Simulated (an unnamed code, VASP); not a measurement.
## One calculation of Fe, two programs

File INCAR:

```
PREC = Accurate
ENCUT = 520
EDIFF = 1E-7
ISMEAR = -1
SIGMA = 0.08
LREAL = F
LASPH = T
NELM = 100
ALGO = Fast
ISIF = 2
LWAVE = F
LCHARG = T
GGA = PE
LELF = T
LVHAR = T
NBANDS = 15
```

Contents of KPOINTS:

```
regular mesh
0
Gamma
  17 17 10
```

The input POSCAR:

```
Fe
1.0
    2.4178204650      0.0000000000      0.0000000000
   -1.2089102325      2.0938939445      0.0000000000
    0.0000000000      0.0000000000      3.8161488980
Fe
2
Direct
    0.3333333333      0.6666666667      0.2500000000
    0.6666666667      0.3333333333      0.7500000000
```

Input for the unnamed code:

```yaml
crystal:
  lattice:
    - [2.417820465, 0.0, 0.0]
    - [-1.2089102325, 2.0938939445, 0.0]
    - [0.0, 0.0, 3.816148898]
  atoms:
    - { symbol: Fe, position: [0.3333333333, 0.6666666667, 0.25] }
    - { symbol: Fe, position: [0.6666666667, 0.3333333333, 0.75] }
kpoints:
  mp_grid: { grid: [17, 17, 10] }
scf:
  occupations: { method: fermi_dirac, width: 0.08 }
hamiltonian:
  xc: pbe
  pseudopotentials: { kind: all_electron, lapw: { basis_error: 0.00025 } }
output:
  forces: true
  stress: true
  eigenvalues: true
```

Change from the starting cell: volume scaled by 0.98.

Alike in both runs: task single point; functional PBE; k mesh 17 × 17 × 10; occupations fermi-dirac, width 0.08 eV; no spin polarisation.

|  | VASP | unnamed code |
| --- | --- | --- |
| version | VASP 6.6.1 | unnamed code |
| potentials or method | VASP PAW PBE potentials, release 64 (Fe) | all-electron LAPW, scalar-relativistic |
| plane-wave cutoff (eV) | 520 | see its input |

|  | VASP | unnamed code | unnamed code less VASP |
| --- | --- | --- | --- |
| pressure (GPa) | 17.3 | 17.9 | +0.68 |
| largest component of the traceless stress (GPa) | 0.97 | 1.10 | +0.133 |

The unnamed code ran all-electron here, so the differences hold the error of VASP's frozen core and of both bases.

Caveats: so large a pressure means that the cell lies far from this level's equilibrium, or that cutoff or potentials fall short (VASP); the run has no spin polarisation. Spin polarisation is off, so any magnetic state and its effect on volume and gap are missing.

Run times:

- unnamed code: 58 s of wall time on 1 thread of an Arm Neoverse V1, started by `dft run input.yaml --threads 1 --pin off --max-ram 3072MiB --backend cpu --events-out ev --progress --plain --runs-dir out`.

Each time is that of a single run on a host shared with other jobs, which can slow it. A run may also have computed things that aren't shown. The unnamed code was a development build. These times show the scale of the cost.
